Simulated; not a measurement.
**Equilibrium volume of YAs by functional**

```cif
data_structure
_symmetry_space_group_name_H-M 'P 1'
_symmetry_Int_Tables_number 1
_cell_length_a 4.0913
_cell_length_b 4.0913
_cell_length_c 4.0913
_cell_angle_alpha 60.000
_cell_angle_beta 60.000
_cell_angle_gamma 60.000
_cell_volume 48.43
loop_
_atom_site_label
_atom_site_type_symbol
_atom_site_fract_x
_atom_site_fract_y
_atom_site_fract_z
_atom_site_occupancy
Y1 Y 0.00000 0.00000 0.00000 1
As1 As 0.50000 0.50000 0.50000 1
```

The runs use the primitive cell with vectors (0.000, 2.893, 2.893), (2.893, 0.000, 2.893), (2.893, 2.893, 0.000) Å, to which the k mesh refers.

The cell is COD entry 9008767, as deposited and not checked against the literature; nothing was relaxed.

All-electron LAPW, scalar-relativistic.

Settings: a Γ-centred 12×12×12 k mesh, Fermi–Dirac smearing of 0.05 eV, basis error target 0.25 meV/atom, no spin polarisation.

With PBE, a Birch–Murnaghan fit over five volumes gives V0 = 24.71 Å³/atom, B0 = 76.1 GPa and B0′ = 4.00. At the listed cell (24.21 Å³/atom) the functionals give these pressures:

```
functional  P (GPa)
       PBE     1.60
       LDA    -3.73
    PBEsol    -1.56
    r²SCAN     1.68
```

(1) Taking the stiffness at this cell, B = B0 + B0′P = 82.5 GPa, to hold for all functionals, estimate each one's zero-pressure volume for this shape.

(2) A second PBEsol run at V/V(cell) = 0.96 gives 1.82 GPa. Use both PBEsol points to improve its estimate.

Answers

(1) Murnaghan's form from the cell, V0 = V (1 − B0′P/B)^(−1/B0′), gives LDA 23.23, PBEsol 23.78, r²SCAN 24.73 Å³/atom, against 24.71 for PBE; in length, LDA -2.0 %, PBEsol -1.3 %, r²SCAN 0.0 % from PBE. Each functional's own stiffness differs, by 20 to 30 % at times, and the shifts of volume are uncertain by as much.

(2) The mean modulus over that step is −ΔP/Δln V = 83 GPa. A Murnaghan curve with the same B0′ through both points has B0 = 83 GPa and V0 = 23.74 Å³/atom, which replaces the first estimate of 23.78.

Run times: 9 timed runs behind this (inputs of 2 atoms) took 18 to 60 s of wall time each (median 29 s), on one thread of Arm Neoverse V1 (where recorded). Launch command: `dft run input.yaml --threads 1 --pin off --max-ram 2048MiB --backend cpu --events-out ev --progress --plain --runs-dir out`. Some hosts were shared with other jobs. The program was a development build.
